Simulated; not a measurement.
**How far is PAW off for CoO$_{2}$?**

```
CELL_PARAMETERS angstrom
2.82080 0.00000 0.00000
-1.41040 2.44288 0.00000
0.00000 0.00000 4.24030
ATOMIC_POSITIONS crystal
Co 0.00000 0.00000 0.00000
O 0.33333 0.66667 0.20000
O 0.66667 0.33333 0.80000
```

Atom numbers follow the list: Co1, O2, O3.

The cell comes from COD entry 1522027, which wasn't checked; take it as a given geometry.

Semilocal functionals without U often leave such compounds metallic or with too small a gap, and the real magnetic order may differ.

The magnetic state is the one reached from the start moments; no search over orders was made, so it needn't be the ground state.

Methods: DFT, PBE, PAW with the program's default frozen-core files, scalar-relativistic; DFT, PBE, all-electron PAW with datasets made for the crystal, scalar-relativistic; DFT, PBE, all-electron LAPW, scalar-relativistic.

For PAW: a Γ-centred 17×17×10 k mesh, Fermi–Dirac smearing of 0.05 eV, cutoff 420 eV, spin-polarised from start moments Co1 2 μB. The crystal-made all-electron datasets (AE datasets) take a cutoff of 540 eV at this cell. LAPW targets a basis error of 0.5 meV/atom. The runs share mesh, smearing and spin set-up. Plane-wave (PAW) pressures include the program's estimate of the Pulay term.

Stress and pressure are positive in compression.

Levels count from the Fermi level.

```tsv
quantity	PAW	AE datasets	LAPW
pressure (GPa)	?	13.37	13.37
stress xx (GPa)	?	12.19	12.19
stress zz (GPa)	15.79	15.73	15.73
force on O2, z (eV/Å)	1.400	1.391	1.391
moment of the cell (μB)	?	0.687	0.687
highest filled spin-up level at A (eV)	-1.597	-1.604	-1.604
lowest empty spin-up level at A (eV)	0.333	0.321	0.321
highest filled spin-up level at Γ (eV)	-1.076	-1.083	-1.083
lowest empty spin-up level at Γ (eV)	0.075	0.062	0.062
```

Problem. What belongs in the row "pressure (GPa)", column "PAW"?

Solution. 13.49.

Problem. Give the missing entry: row "moment of the cell (μB)", column "PAW".

Solution. 0.676.

Problem. What belongs in the row "stress xx (GPa)", column "PAW"?

Solution. 12.34.

Run times: 3 timed runs behind this (inputs of 3 atoms) took 54 s to 5.1 min of wall time each, on one thread of Arm Neoverse V2. Launch command: `dft run input.yaml --threads 1 --pin off --max-ram 6144MiB --backend cpu --events-out ev --progress --plain --runs-dir out`. The hosts were shared with other jobs. The program was a development build.
